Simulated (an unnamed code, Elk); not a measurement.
CdTe: Kohn–Sham core eigenvalues

```yaml
crystal:
  lattice:
    - [0.00000, 3.20500, 3.20500]
    - [3.20500, 0.00000, 3.20500]
    - [3.20500, 3.20500, 0.00000]
  atoms:
    - { symbol: Cd, position: [0.00000, 0.00000, 0.00000] }
    - { symbol: Te, position: [0.75000, 0.75000, 0.75000] }
```

Atom numbers follow the list: Cd1, Te2.

The cell is COD entry 1010539, as deposited and not checked against the literature; nothing was relaxed. It differs from other determinations.

Theory: DFT, PBE, all-electron APW+lo, Dirac cores, scalar-relativistic bands in Elk 11.2.3 with local patches.

Numerical set-up: a Γ-centred 8×8×8 k mesh, Fermi–Dirac smearing of 0.0816 eV, R·Kmax = 8 on the mean sphere radius, lmax = 10, no spin polarisation; the unnamed code's LAPW agrees with Elk's plain run of this crystal within 0.15 eV in the gap (where the two part, Elk's levels and gaps are left out).

Levels are Kohn–Sham eigenvalues in eV below the valence-band top. Cores are solved by the Dirac equation on point nuclei, without Breit or QED terms; the bands are scalar-relativistic. These are initial-state values: measured binding energies are usually larger (except deep s levels of the heaviest atoms), while splittings and shifts carry over better.

Cd1 (sphere radius 2.42 bohr, 46.29 e inside): 1s 26506.4, 2s 3931.1, 2p1/2 3659.3, 2p3/2 3466.9, 3s 729.79, 3p1/2 620.89, 3p3/2 586.51, 3d3/2 393.87, 3d5/2 386.88, 4s 102.22
Te2 (sphere radius 2.42 bohr, 49.49 e inside): 1s 31601.5, 2s 4839.9, 2p1/2 4534.1, 2p3/2 4259.6, 3s 958.74, 3p1/2 833.05, 3p3/2 781.89, 3d3/2 560.28, 3d5/2 549.58, 4s 158.68, 4p1/2 115.50, 4p3/2 105.79

(1) What are the spin–orbit splittings of the core shells of Cd1?

Shifts from these values (positive: deeper below the valence-band top) under changes of the run:

| change | Cd1 1s (eV) | Cd1 4s (eV) | Te2 1s (eV) | Te2 4p3/2 (eV) |
| --- | --- | --- | --- | --- |
| functional PBEsol | -14.50 | -0.13 | -15.96 | -0.16 |
| functional AM05 | ? | ? | -33.43 | -0.26 |
| volume scaled by 1.06 | -0.12 | -0.15 | -0.10 | -0.12 |
| volume scaled by 1.03 | -0.07 | -0.08 | -0.05 | -0.07 |
| volume scaled by 0.97 | +0.07 | +0.09 | +0.06 | +0.07 |
| volume scaled by 0.9405 | +0.16 | +0.19 | +0.13 | +0.15 |

(2) Give the missing entry: row "functional AM05", column "Cd1 1s (eV)".

(3) Fill in "Cd1 4s (eV)" for the row "functional AM05".

## Answers

(1) 2p 192.4 eV, 3p 34.4 eV, 3d 7.0 eV.

(2) -30.20.

(3) -0.22.

Wall-clock times with 2 atoms in the input: unnamed code, 28 s, on one thread. The times give a sense of scale. Some hosts were shared, so the times are rough. The unnamed code was a development build.
